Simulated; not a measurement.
**Two states of EuAgBi**

```
Bi Ag Eu
1.0
     4.87781    0.00000    0.00000
    -2.43891    4.22431    0.00000
     0.00000    0.00000    8.14036
Bi Ag Eu
2 2 2
Direct
  0.33330 0.66670 0.25000
  0.66660 0.33330 0.75000
  0.33330 0.66670 0.75000
  0.66660 0.33330 0.25000
  0.00000 0.00000 0.00000
  0.00000 0.00000 0.50000
```

The numbers come from plane-wave PAW DFT: PBE, 420 eV, 6×6×3 Γ-centred k points, fermi-dirac occupations (width 0.034 eV). Nothing was relaxed.

State A: Eu5 up, Eu6 down (collinear spin). State B: Eu5 up, Eu6 up (collinear spin).

Task: Compare the two self-consistent states.

Result: State B is lower by 5.8 meV an atom at zero smearing. So small a gap isn't resolved on this mesh where a state is a metal.

```
state  free energy (meV/atom)  largest moment in a small sphere (μB)  net moment (μB/cell)  gap on mesh (eV)  pressure (GPa)  largest force (eV/Å)
    A                     5.5                                   6.87                  0.00             metal             1.8                  0.00
    B                     0.0                                   6.87                 14.00             metal             1.7                  0.00
```

Origin: a database entry at a rescaled volume. Caveats: f shells without a U or exact exchange are poorly placed.

Of two timed runs behind this (inputs of 6 atoms), the shorter needed 2.9 min of wall time and the longer 3.2 min, on one thread (processor not recorded). The program was a development build.
